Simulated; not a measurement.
**NaVF3: what changed settings do**

All trials start from this input:

```yaml
crystal:
  lattice:
    - [4.167837, 0.0, 0.0]
    - [0.0, 4.167837, 0.0]
    - [0.0, 0.0, 4.167837]
  atoms:
    - { symbol: Na, position: [0.0, 0.0, 0.0] }
    - { symbol: V, position: [0.5, 0.5, 0.5], spin: 2.0 }
    - { symbol: F, position: [0.0, 0.5, 0.5] }
    - { symbol: F, position: [0.5, 0.0, 0.5] }
    - { symbol: F, position: [0.5, 0.5, 0.0] }
basis:
  ecutwfc: 420
kpoints:
  mp_grid: { grid: [4, 4, 4] }
hamiltonian:
  xc: pbe
scf:
  occupations: { method: gaussian, width: 0.1 }
  lower_state_search: "off"
output:
  forces: true
  stress: true
  eigenvalues: true
  populations: true
magnetization:
  spin_polarized: true
```

Command:

```bash
dft run input.yaml --threads 1 --pin off --max-ram 1331MiB --backend cpu --events-out ev --progress --plain --runs-dir out
```

The run converges in 13 SCF iterations on 10 irreducible k-points: pressure -2.43 GPa, no gap, cell moment 2.97 μB.

These settings were drawn at random to show what each does; none of the numbers is a converged property of the crystal. Each trial's input is given as a difference from the reference's; energies are extrapolated to zero smearing where there is one, and pressure is positive in compression. Charged cells sit in a uniform background, and their pressures hang on that convention.

Trial 1:

```diff
 crystal:
   atoms:
-    - { symbol: V, position: [0.5, 0.5, 0.5], spin: 2.0 }
+    - { symbol: V, position: [0.5, 0.5, 0.5], spin: 2.44 }
 kpoints:
-  mp_grid: { grid: [4, 4, 4] }
+  mp_grid: { grid: [2, 2, 2] }
+  band_path: { path: [[0, 0, 0], [0.5, 0, 0], [0.5, 0.5, 0.5]], npoints: 4 }
```

The run converges in 15 SCF iterations on 4 irreducible k-points: energy 18.2 meV per atom above the reference, pressure -2.38 GPa, no gap, cell moment 2.99 μB.

Trial 2:

```diff
 crystal:
   atoms:
-    - { symbol: V, position: [0.5, 0.5, 0.5], spin: 2.0 }
+    - { symbol: V, position: [0.5, 0.5, 0.5], spin: 2.44 }
 basis:
-  ecutwfc: 420
+  ecutwfc: "23 Ha"
```

The run converges in 13 SCF iterations on 10 irreducible k-points: energy 4.04 meV per atom below the reference, pressure -2.41 GPa, no gap, cell moment 2.97 μB.

Trial 3:

```diff
 crystal:
   atoms:
-    - { symbol: V, position: [0.5, 0.5, 0.5], spin: 2.0 }
+    - { symbol: V, position: [0.5, 0.5, 0.5], spin: 2.44 }
 kpoints:
-  mp_grid: { grid: [4, 4, 4] }
+  mp_grid: { kspacing: 0.44 }
 scf:
-  occupations: { method: gaussian, width: 0.1 }
+  occupations: { method: cold, width: 0.078 }
+  n_extra_bands: 12
```

The run converges in 14 SCF iterations on 10 irreducible k-points: energy 0.24 meV per atom above the reference, pressure -2.43 GPa, no gap, cell moment 2.97 μB. It warns that the state wasn't tested for a lower one.

Trial 4:

```diff
 crystal:
   atoms:
-    - { symbol: V, position: [0.5, 0.5, 0.5], spin: 2.0 }
+    - { symbol: V, position: [0.5, 0.5, 0.5], spin: 2.44 }
 kpoints:
-  mp_grid: { grid: [4, 4, 4] }
+  mp_grid: { kspacing: 1.4 }
 hamiltonian:
+  hubbard: { sites: [{ species: V, l: d, u_eff: 3.3 }] }
```

The run converges in 16 SCF iterations on 4 irreducible k-points: pressure 0.09 GPa, gap on the sampled k-points 1.11 eV (the reference is a metal, so it comes from the sampling or the changed settings), cell moment 3.00 μB. Under a U the state reached may not be the lowest.

Trial 5:

```diff
 crystal:
   atoms:
-    - { symbol: V, position: [0.5, 0.5, 0.5], spin: 2.0 }
+    - { symbol: V, position: [0.5, 0.5, 0.5], spin: 2.44 }
 basis:
+  xc_grid: 3
 hamiltonian:
-  xc: pbe
+  xc: pbesol
```

The run converges in 13 SCF iterations on 10 irreducible k-points: pressure -5.50 GPa, no gap, cell moment 2.97 μB.

Trial 6 (volume scaled):

```diff
 crystal:
   lattice:
-    - [4.167837, 0.0, 0.0]
-    - [0.0, 4.167837, 0.0]
-    - [0.0, 0.0, 4.167837]
+    - [4.4534577449, 0.0, 0.0]
+    - [0.0, 4.4534577449, 0.0]
+    - [0.0, 0.0, 4.4534577449]
   atoms:
-    - { symbol: V, position: [0.5, 0.5, 0.5], spin: 2.0 }
+    - { symbol: V, position: [0.5, 0.5, 0.5], spin: 2.44 }
 kpoints:
-  mp_grid: { grid: [4, 4, 4] }
+  mp_grid: { grid: [2, 2, 2] }
 scf:
-  occupations: { method: gaussian, width: 0.1 }
+  occupations: { method: methfessel_paxton, width: "0.005 Ry" }
```

The run converges in 16 SCF iterations on 4 irreducible k-points: energy 153 meV per atom above the reference, pressure -9.51 GPa, gap on the sampled k-points 0.08 eV (the reference is a metal, so it comes from the sampling or the changed settings), cell moment 3.00 μB. It warns that the state wasn't tested for a lower one.

Trial 7:

```diff
 crystal:
   atoms:
-    - { symbol: V, position: [0.5, 0.5, 0.5], spin: 2.0 }
+    - { symbol: V, position: [0.5, 0.5, 0.5], spin: 2.44 }
 basis:
-  ecutwfc: 420
+  ecutwfc: 60
 scf:
-  occupations: { method: gaussian, width: 0.1 }
+  occupations: { method: methfessel_paxton, width: 0.088 }
+  max_iter: 96
```

It warns that the cutoff lies under the recommended one, 420 eV for these potentials. The SCF settles after 18 iterations, but the program refuses the result:

```text
Error: refused after 18 iterations: one_centre_occupation = 4.24e0 (threshold 2.00e0); read on the Na atom at site 0 (counted from 0), in its partial waves of l = 1. The loop had accepted its state. The figure is how many electrons the atom's PAW partial-wave expansion lays in one spin orbital inside its sphere …
```

Next try, with these keys changed back:

```diff
 basis:
-  ecutwfc: 60
+  ecutwfc: 420
```

The run converges in 14 SCF iterations on 10 irreducible k-points: energy 0.15 meV per atom above the reference, pressure -2.43 GPa, no gap, cell moment 2.97 μB. It warns that the state wasn't tested for a lower one.

Trial 8:

```diff
 crystal:
   atoms:
-    - { symbol: V, position: [0.5, 0.5, 0.5], spin: 2.0 }
+    - { symbol: V, position: [0.5, 0.5, 0.5], spin: 2.44 }
+total_charge: -0.5
 basis:
-  ecutwfc: 420
+  ecutwfc: 360
 kpoints:
-  mp_grid: { grid: [4, 4, 4] }
+  mp_grid: { grid: [2, 2, 2] }
 scf:
-  occupations: { method: gaussian, width: 0.1 }
+  occupations: { method: tetrahedron_uncorrected }
 output:
+  dos: { method: smearing }
```

The run converges in 15 SCF iterations on 4 irreducible k-points: pressure -0.32 GPa (with the neutralising background of the charged cell), no gap, cell moment 3.21 μB. It warns that the printed bands weren't solved further after the SCF; that the cutoff lies under the recommended one, 420 eV for these potentials.

Time and hardware: 10 timed runs behind this (inputs of 5 atoms; 1 unconverged or failed) lasted 3 to 15 s of wall time each (median 8.7 s), on one thread (processor not recorded). Of these: PBE+U single point, 8.3 s; PBE single point (7 runs), 5.1 to 15 s each; PBEsol single point, 10 s. This isn't a like-for-like benchmark. The program was a development build.
